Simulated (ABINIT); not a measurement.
Here is an ABINIT 10.8.3 (patched build) calculation.

run.abi

```
pp_dirpath "./"
pseudos "Se.upf, Ti.upf"

acell 3*1.0 Angstrom
rprim
     3.5360000000     0.0000000000     0.0000000000
    -1.7680000000     3.0622658278     0.0000000000
     0.0000000000     0.0000000000     6.0040000000
ntypat 2
znucl 34 22
natom 3
typat 1 1 2
xcart
     1.7680000002     1.0207552758     4.4717792000
    -0.0000000002     2.0415105520     1.5322208000
     0.0000000000     0.0000000000     0.0000000000 Angstrom

ecut 43.0

kptopt 1
ngkpt 9 9 5
nshiftk 1
shiftk 0.0 0.0 0.0

ixc -116133

nband 27
occopt 3
tsmear 0.05 eV

nstep 100
tolvrs 1.0e-10

iomode 3
prtwf 0
prteig 0
prtebands 0
enunit 1
prtden 1
prtvha 1
prtvclmb 1
prtpot 1
prtelf 1
```

Potentials or basis: PseudoDojo NC SR PBEsol v0.4.1 standard.

Command:

```bash
$ mpirun --bind-to none -np 4 abinit run.abi > log 2>&1
```

(1) Predict the band gap on the k mesh.

(2) Estimate the largest force.

(3) What does it give for the pressure?

## Answers

(1) none (metal or under the smearing width).

(2) 0.098 eV/Å.

(3) -2.3 GPa.

Caveat: this functional lacks dispersion, which binds the layers, so the pressure and a relaxed spacing across them are unreliable.

The PBEsol single point behind this (3 atoms in its input) took 2.7 min of wall time on 4 MPI ranks of Intel Xeon Platinum 8259CL (Skylake/Cascade Lake). The host was shared with other jobs.
